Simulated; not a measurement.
A sound run on FeNi (P4/mmm), parallel moments (DFT, LDA, PAW with the program's default frozen-core files, scalar-relativistic):

```yaml
crystal:
  lattice:
    - [2.533, 0.0, 0.0]
    - [0.0, 2.533, 0.0]
    - [0.0, 0.0, 3.582]
  atoms:
    - { symbol: Fe, position: [0.0, 0.0, 0.0], spin: 3.0 }
    - { symbol: Ni, position: [0.5, 0.5, 0.5], spin: 1.5 }
magnetization:
  spin_polarized: true
kpoints:
  mp_grid: { grid: [15, 15, 11] }
scf:
  occupations: { method: fermi_dirac, width: 0.08 }
  lower_state_search: "off"
hamiltonian:
  xc: lda
  pseudopotentials: { kind: paw }
output:
  forces: true
  stress: true
  eigenvalues: true
  populations: true
```

It converged in 16 iterations. Site moments (μB): Fe1 2.60, Ni2 0.67. Cell moment 3.23 μB. Pressure -19.31 GPa.

The input is then changed, output keys apart:

```diff
-  lower_state_search: "off"
+  lower_state_search: standard
```

Question: What happens?

Answer: Self-consistency was reached. The change did no harm here: the energy is that of the sound run to 1 meV per atom.
```
Engine: dft
Pseudopotentials: kind: paw
Pseudopotential: Fe, paw, valence charge 16, recommended cutoff 420 eV (normal), Fe.paw
Pseudopotential: Ni, paw, valence charge 18, recommended cutoff 420 eV (normal), Ni.paw
Functional definition: SPW92
  exchange = slater_x
  correlation = pw_c
Crystal: 2 atoms, lattice volume = 22.982 Å³
Basis set: ecut = 420 eV, 451 PW (Γ)
Bands: 24, of which v1, the nominal top of the filled ones, is band 17 counted from 1 (16 counted from 0)
Symmetry: 16 space group operations
Space group: P4/mmm (ITA 123), of the structure as read, at distance tolerance 2.8e-5 Å
Magnetic group: BNS 123.339 (UNI 999), of the structure as read, at distance tolerance 2.8e-5 Å
k-points: 216 of 2475
Non-local potential: Fe, projectors of the file, l = 0: 3, l = 1: 2, l = 2: 3, l = 3: 1
Non-local potential: Ni, projectors of the file, l = 0: 3, l = 1: 2, l = 2: 3, l = 3: 1
PAW form: soft (Blöchl's): semilocal exchange-correlation on the pseudo side does not see the compensation charge
PAW frozen core: Fe, regenerated for the run's functional, and the local potential with it (the file was generated under x = pbe(κ = 0.804, μ = 0.2195149727645171), c = pbe(β = 0.06672455060314922))
PAW frozen core: Ni, regenerated for the run's functional, and the local potential with it (the file was generated under x = pbe(κ = 0.804, μ = 0.2195149727645171), c = pbe(β = 0.06672455060314922))
PAW one-centre angular grid: Fe, 590 points (default); XC on 64 Gauss nodes
[...]
  Σ components = -10193.256906   (vs F -10193.256906, Δ=0.00e0)
--- Forces (eV/Å), atoms counted from 1 ---
  atom   1  Fe    -0.00000000     0.00000000     0.00000000
  atom   2  Ni     0.00000000    -0.00000000    -0.00000000
  max |Σ_I F_I| component: 7.36e-29 eV/Å
--- Stress (GPa, compression-positive) ---
      -19.606414      -0.000000       0.000000
       -0.000000     -19.606414      -0.000000
        0.000000      -0.000000     -18.723435
  P = ⅓ Tr σ = -19.3121 GPa (-193.121 kbar)
--- Band table (eV; the first three rows and the last of 432) ---
  k-point 0 ↑: bands = ["-85.4855", "-70.2271", "-46.3094", "-46.2266", "-46.2266", "-36.7461", "-36.4807", "-36.4807", "8.5269", "12.4208", "13.0404", "14.8777", "14.8777", "14.9001", "15.9047", "16.0133", "16.7686", "16.9738", "16.9738", "19.6265", "26.4217", "31.4907", "31.4907", "36.4135"]
  k-point 1 ↑: bands = ["-85.4855", "-70.2271", "-46.3094", "-46.2266", "-46.2266", "-36.7466", "-36.4807", "-36.4807", "8.6325", "12.4358", "13.0744", "14.8591", "14.9095", "14.9095", "15.8671", "16.0280", "16.7528", "16.9155", "16.9155", "19.0957", "27.1219", "31.6567", "31.6567", "36.4338"]
  k-point 2 ↑: bands = ["-85.4855", "-70.2271", "-46.3094", "-46.2265", "-46.2265", "-36.7479", "-36.4808", "-36.4808", "8.9454", "12.4613", "13.1740", "14.7407", "15.0042", "15.0042", "15.7600", "16.0712", "16.7068", "16.7510", "16.7510", "17.9442", "28.7915", "32.1428", "32.1428", "36.4955"]
  k-point 215 ↓: bands = ["-84.5974", "-67.2652", "-45.4807", "-45.4806", "-45.4441", "-33.8890", "-33.8889", "-33.8204", "14.1671", "14.8469", "14.9039", "14.9196", "15.8634", "15.9071", "16.6365", "17.6266", "18.4503", "19.7200", "24.4378", "25.0521", "25.5692", "26.3444", "27.4585", "28.2065"]
--- Löwdin populations: 2 sites ---
  site symbol       q [e]    m [muB]
     0     Fe     15.7826     2.6623
     1     Ni     17.7763     0.6644
  spilling = 0.012975 (of n_electrons = 34.000000)
```

Time and hardware: of two timed runs behind this (inputs of 2 atoms), the shorter took 28 s of wall time and the longer 31 s, on one thread of Intel Xeon Platinum 8259CL (Skylake/Cascade Lake). Launch command: `dft run input.yaml --threads 1 --pin off --max-ram 3072MiB --backend cpu --events-out ev --progress --plain --runs-dir out`. The hosts were shared, so the times are rough. The program was a development build.
